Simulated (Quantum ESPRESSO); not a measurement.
The system is AlAs.

```xyz
2
Lattice="0.0000 2.8304 2.8304 2.8304 0.0000 2.8304 2.8304 2.8304 0.0000" Properties=species:S:1:pos:R:3 pbc="T T T"
As    4.2456    4.2456    4.2456
Al    0.0000    0.0000    0.0000
```

Base run:

| Item | Value |
| --- | --- |
| Program | Quantum ESPRESSO 7.5 |
| Functional | PBE |
| Potentials or basis | PseudoDojo 0.4.1 SR PBE standard |
| Cutoff | 1143 eV |
| Density cutoff | 4572 eV |
| k mesh | 8 × 8 × 8 |
| Occupations | fermi-dirac, width 0.05 eV |
| Spin | no spin polarisation |

Its results: band gap on the k mesh 1.44 eV, indirect (least direct gap 2.05 eV); pressure 2.6 GPa.

The run is repeated on the same cell with these changes: functional from PBE to LDA; potentials or basis from PseudoDojo 0.4.1 SR PBE standard to PseudoDojo 0.4.1 SR LDA standard; cutoff from 1143 eV to 1088 eV; density cutoff from 4572 eV to 4354 eV. What comes out?

Band gap on the k mesh 1.35 eV, indirect (least direct gap 1.84 eV); pressure -1.5 GPa.

Wall-clock times with 2 atoms in the input: LDA band structure, 63 s; PBE band structure, 64 s. They ran on one thread of Arm Neoverse V2. This isn't a like-for-like benchmark. The hosts were shared with other jobs, which can slow a run.
